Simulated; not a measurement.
## Relaxing MgCo3C

Level of theory: DFT PBE, scalar-relativistic, plane waves, PAW.

The start is a database structure of MgCo3C, space group Pm-3m (No. 221).

Input of the last, converged step (default PAW datasets):

```yaml
crystal:
  lattice:
    - [3.76239029, 0.0, 0.0]
    - [0.0, 3.76239029, 0.0]
    - [0.0, 0.0, 3.76239029]
  atoms:
    - { symbol: Mg, position: [0.0, 0.0, 0.0] }
    - { symbol: Co, position: [0.0, 0.5, 0.5], spin: 0.42 }
    - { symbol: Co, position: [0.5, 0.0, 0.5], spin: 0.42 }
    - { symbol: Co, position: [0.5, 0.5, 0.0], spin: 0.42 }
    - { symbol: C, position: [0.5, 0.5, 0.5] }
basis:
  ecutwfc: 420
kpoints:
  mp_grid: { grid: [10, 10, 10] }
hamiltonian:
  xc: pbe
scf:
  occupations: { method: gaussian, width: 0.1 }
output:
  forces: true
  stress: true
  eigenvalues: true
  populations: true
  write_density: true
  write_potential: true
  elf: true
  volumetric_format: npy
magnetization:
  spin_polarized: true
relax:
  adjacent_minimum: "off"
  f_tol: 0.01
  max_steps: 80
  cell: { stress_tol: 0.05 }
```

Launched as:

```bash
dft run input.yaml --threads 1 --pin off --max-ram 2560MiB --backend cpu --events-out ev --progress --plain --runs-dir out
```

The run took 84 s on 1 thread of Arm Neoverse V2 (shared host), peak memory 0.47 GiB.

End of the output:

```
SCF converged after 9 iterations
Magnetization: 1.0573 μB (33.0286 up, 31.9714 down)
Absolute magnetization: 1.3904 μB (∫|ρ↑−ρ↓|, with the PAW one-centre terms)
Spin contamination: 0.0185 ħ² per cell (⟨S²⟩ above its minimum at these occupations)
Per-site moments (μB) at R_I (Å): [(-0.023942, 1.099939), (0.384441, 0.777775), (0.384441, 0.777775), (0.384441, 0.777775), (-0.035827, 0.777775)]
Free energy (F): -17553.541373 eV
Harris-Foulkes:  -17553.541373 eV  (|F-HF|=3.64e-11)
Internal energy: -17553.527862 eV  (E = F + TS)
E sigma→0 (E₀):  -17553.534617 eV
Entropy (-TS):   -0.013511 eV (-2.702 meV/atom)
Fermi energy:    15.066731 eV
--- Per-component energies (eV) ---
  E_band       = -1134.842485
  E_kinetic    = 1531.822782
  E_local      = -11052.812308  (includes V_loc(G=0)·N_el)
  E_nonlocal   = 1489.501249
  E_hartree    = 4557.833245
  E_xc         = -555.866155
  E_vxc        = -715.071707  (∫ρ·V_xc dr)
  E_paw        = -4938.845789  (= ΣΔE_a)
  E_vpaw       = -1503.950089  (= ΣTr[D̂ρ^β])
  E_aug_tail   = 0.000346  (compensation charges beyond the density's cutoff)
  E_ewald      = -8585.161232
  E_smearing   = -0.013511  (= −TS)
  E_closure    =  0.000000  (closes the sum)
  Σ components = -17553.541373   (vs F -17553.541373, Δ=0.00e0)
--- Forces (eV/Å), atoms counted from 1 ---
  atom   1  Mg     0.00000000     0.00000000     0.00000000
  atom   2  Co     0.00000000     0.00000000     0.00000000
  atom   3  Co     0.00000000     0.00000000     0.00000000
  atom   4  Co     0.00000000     0.00000000     0.00000000
  atom   5  C      0.00000000     0.00000000     0.00000000
  max |Σ_I F_I| component: 4.69e-29 eV/Å
--- Stress (GPa, compression-positive) ---
        0.025322       0.000000       0.000000
        0.000000       0.025322       0.000000
        0.000000       0.000000       0.025322
  P = ⅓ Tr σ = 0.0253 GPa (0.253 kbar)
  k-point 0 ↑: bands = ["-79.9659", "-79.9423", "-79.9423", "-59.5142", "-43.6540", "-43.6540", "-43.6540", "-43.0561", "-43.0561", "-43.0561", "-43.0452", "-43.0452", "-43.0452", "-26.2705", "-26.2705", "-26.2705", "1.4335", "8.8420", "11.7782", "11.7782", "11.7782", "11.8224", "11.8224", "11.8224", "12.0569", "12.0569", "13.9019", "13.9019", "14.1635", "14.1635", "14.1635", "14.8528", "14.8528", "14.8528", "14.9752", "19.2907", "20.6809", "20.6809", "20.6809", "20.9687"]
  k-point 1 ↑: bands = ["-79.9654", "-79.9428", "-79.9423", "-59.5142", "-43.6538", "-43.6538", "-43.6535", "-43.0567", "-43.0559", "-43.0559", "-43.0456", "-43.0456", "-43.0453", "-26.2708", "-26.2705", "-26.2705", "1.4998", "8.8882", "11.3332", "11.4769", "11.4769", "11.7971", "12.0860", "12.0860", "12.1238", "12.1260", "13.9032", "14.0332", "14.1414", "14.1674", "14.1674", "14.8529", "14.9190", "14.9190", "14.9351", "19.3428", "20.0728", "20.7495", "20.7495", "20.9971"]
  k-point 2 ↑: bands = ["-79.9640", "-79.9443", "-79.9424", "-59.5141", "-43.6531", "-43.6531", "-43.6521", "-43.0583", "-43.0555", "-43.0555", "-43.0467", "-43.0467", "-43.0456", "-26.2716", "-26.2705", "-26.2705", "1.6847", "8.9476", "10.5822", "11.1711", "11.1711", "11.8485", "12.0876", "12.2898", "12.2898", "12.3134", "13.9053", "14.0819", "14.0867", "14.1685", "14.1685", "14.8172", "14.8532", "15.1120", "15.1120", "19.4757", "19.6463", "20.9331", "20.9331", "21.0854"]
  k-point 55 ↓: bands = ["-79.4612", "-79.4612", "-79.4612", "-59.5209", "-43.3719", "-43.2076", "-43.2076", "-42.5775", "-42.5775", "-42.5775", "-42.4831", "-42.4831", "-42.4831", "-26.2805", "-26.2805", "-26.2805", "4.0452", "8.1012", "8.1012", "8.1012", "11.4271", "13.2514", "13.2514", "13.2514", "13.6987", "13.6987", "13.6987", "14.2566", "14.2566", "14.2566", "14.7519", "14.7519", "15.4357", "15.4357", "15.4357", "17.3615", "17.3615", "17.3615", "20.5247", "25.3895"]
--- Relaxed structure (3 steps of the walk, 3 accepted, 1 SCFs on fresh bases) ---
  F+E_penalty+E_count = -17553.54137265 eV   max|allowed force component| = 4.727e-29 eV/Å   (the final SCF, on the basis selected at the relaxed cell)
  cell:  # Å, volume = 53.6265 Å³
    - [3.771029, 0.000000, 0.000000]
    - [0.000000, 3.771029, 0.0]
    - [0.000000, 0.0, 3.771029]
  atoms:
    - { symbol: Mg, position: [0.000000, 0.000000, 0.000000] }
    - { symbol: Co, position: [0.000000, 0.5, 0.5] }
    - { symbol: Co, position: [0.5, 0.000000, 0.5] }
    - { symbol: Co, position: [0.5, 0.5, 0.000000] }
    - { symbol: C, position: [0.5, 0.5, 0.5] }
--- Löwdin populations: 5 sites ---
  site symbol q [e]    m [muB]
     0     Mg      8.9318    -0.0161
     1     Co     16.7527     0.4032
     2     Co     16.7527     0.4032
     3     Co     16.7527     0.4032
     4      C      4.9138    -0.0604
  spilling = 0.013790 (of n_electrons = 65.000000)
```

Absolute energies hang on the potentials; compare differences alone.

The result has space group Pm-3m (No. 221). Around Mg lie 12 Co at 2.67 Å; Co has 2 C at 1.89 Å; C is coordinated by 6 Co at 1.89 Å.

Against the elements it lies at -0.07 eV/atom. The zero of energy is the elements' standard structures at the same level; no fitted shifts are applied.

The k mesh leaves about 4 meV/atom of noise in metals.

Symmetry constrained the relaxation, so the result can be a saddle point.